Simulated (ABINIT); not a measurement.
Crystal: CaSi2.

```
Ca Si
1.0
     3.85000    0.00000    0.00000
    -1.92500    3.33420    0.00000
     0.00000    0.00000    5.20000
Ca Si
1 2
Direct
  0.00000 0.00000 0.00000
  0.66667 0.33333 0.60000
  0.33333 0.66667 0.40000
```

Measurements of this composition are mostly on another form, of space group No. 166.

Base run:

```yaml
Program: ABINIT 10.8.3 (patched build)
Functional: BLYP
Potentials_or_basis: JTH PAW PBE v2.0
Cutoff: 463 eV
k_mesh: 8 × 8 × 5
Occupations: fermi-dirac, width 0.05 eV
Spin: no spin polarisation
```

Its results: band gap on the k mesh none (metal or under the smearing width); largest force 0.710 eV/Å.

Problem. After a change of settings the same cell gave: band gap on the k mesh 0.47 eV, indirect (least direct gap 1.41 eV); largest force 0.789 eV/Å. Which change was it?
A. functional from BLYP to PBE; k mesh from 8 × 8 × 5 to 5 × 5 × 3
B. functional from BLYP to PBEsol; potentials or basis from JTH PAW PBE v2.0 to PseudoDojo NC SR PBEsol v0.4 stringent; cutoff from 463 eV to 925 eV
C. functional from BLYP to BP86
D. functional from BLYP to RPBE

Solution. A.

Caveats: the PAW data sets were made with another functional, which shifts forces and pressure a little (some runs); an odd mesh through Γ misses points on the zone boundary, where band edges often lie (some runs).

Cost: 7 timed runs behind this (inputs of 3 atoms) needed 20 s to 3.3 min of wall time each (median 1.8 min), on one thread of Arm Neoverse V1. For example: PBE single point, 20 s; PBEsol single point, 32 s; BP86 band structure, 1.8 min; RPBE band structure, 1.8 min; BLYP band structure, 2.6 min; PBEsol band structure, 3.3 min. This isn't a like-for-like benchmark. The hosts were shared with other jobs, which can slow a run.
